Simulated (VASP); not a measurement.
ZrSe3:

```
CELL_PARAMETERS angstrom
5.41090 0.00000 0.00000
0.00000 3.74880 0.00000
-1.22942 0.00000 9.36363
ATOMIC_POSITIONS crystal
Zr 0.28500 0.25000 0.65600
Zr 0.71500 0.75000 0.34400
Se 0.76200 0.25000 0.55400
Se 0.23800 0.75000 0.44600
Se 0.45600 0.25000 0.17400
Se 0.54400 0.75000 0.82600
Se 0.88800 0.25000 0.16900
Se 0.11200 0.75000 0.83100
```

| Item | Value |
| --- | --- |
| Program | VASP 6.6.1 |
| Task | relaxation of cell and atoms |
| Functional | PBE |
| Dispersion | D3(BJ) |
| Potentials or basis | VASP PAW PBE potentials, release 64 (Zr_sv, Se) |
| Cutoff | 600 eV |
| k mesh | 6 × 8 × 4 |
| Occupations | gaussian, width 0.03 eV |
| Spin | no spin polarisation |

At the start: pressure 0.4 GPa; volume 23.74 Å³/atom.

Problem. How do energy, volume and symmetry change on relaxing?

Solution. Over 32 steps the energy falls by 5.0 meV/atom and the volume is 23.03 Å³/atom (-3.0 %); space group P2_1/m (No. 11, to 0.05 Å).

The path:
```tsv
step	energy change (eV)	largest force (eV/Å)	pressure (GPa)	volume (Å³)
1	0.0000	0.4724	0.38	189.94
2	-0.0095	0.1895	-1.35	191.49
3	-0.0162	0.1441	-0.69	190.87
4	-0.0285	0.0667	-0.20	188.78
5	-0.0304	0.0806	0.10	187.59
6	-0.0320	0.0536	-0.10	187.62
7	-0.0322	0.0673	-0.20	187.64
8	-0.0335	0.0559	-0.08	187.14
9	-0.0346	0.0664	0.21	185.99
10	-0.0356	0.0588	0.16	185.87
11	-0.0370	0.0644	0.02	185.51
12	-0.0371	0.0700	-0.01	185.42
13	-0.0379	0.0543	0.00	185.31
14	-0.0388	0.0478	0.03	185.01
15	-0.0391	0.0278	-0.06	185.03
16	-0.0392	0.0259	-0.15	185.05
17	-0.0392	0.0192	-0.12	185.04
18	-0.0394	0.0199	-0.02	184.70
19	-0.0394	0.0209	0.00	184.58
20	-0.0394	0.0242	0.08	184.35
21	-0.0394	0.0215	0.03	184.54
22	-0.0394	0.0213	0.03	184.56
23	-0.0395	0.0190	0.01	184.51
24	-0.0396	0.0230	-0.02	184.34
25	-0.0397	0.0196	0.05	184.18
26	-0.0397	0.0194	0.06	184.19
27	-0.0398	0.0195	0.00	184.28
28	-0.0398	0.0197	-0.03	184.32
29	-0.0399	0.0124	0.00	184.27
30	-0.0399	0.0111	0.03	184.21
31	-0.0399	0.0100	-0.04	184.33
32	-0.0399	0.0056	-0.02	184.28
```

Final structure:
```xyz
8
Lattice="5.3509 0.0000 0.0136 0.0000 3.7206 0.0000 -1.1922 0.0000 9.2529" Properties=species:S:1:pos:R:3 pbc="T T T"
Zr    0.7372    0.9302    6.1220
Zr    3.4215    2.7905    3.1445
Se    3.4201    0.9302    5.1575
Se    0.7386    2.7905    4.1090
Se    2.1901    0.9302    1.5815
Se    1.9687    2.7905    7.6850
Se    4.5898    0.9302    1.4917
Se   -0.4310    2.7905    7.7748
```

Time and hardware: the PBE+D3(BJ) cell relaxation behind this (8 atoms in its input) took 44 min of wall time on 4 MPI ranks of AMD EPYC 7R43 (Zen 3). Launch command: `mpirun -np 4 vasp_std > vasp.out`. The host was shared with other jobs, which can slow a run.
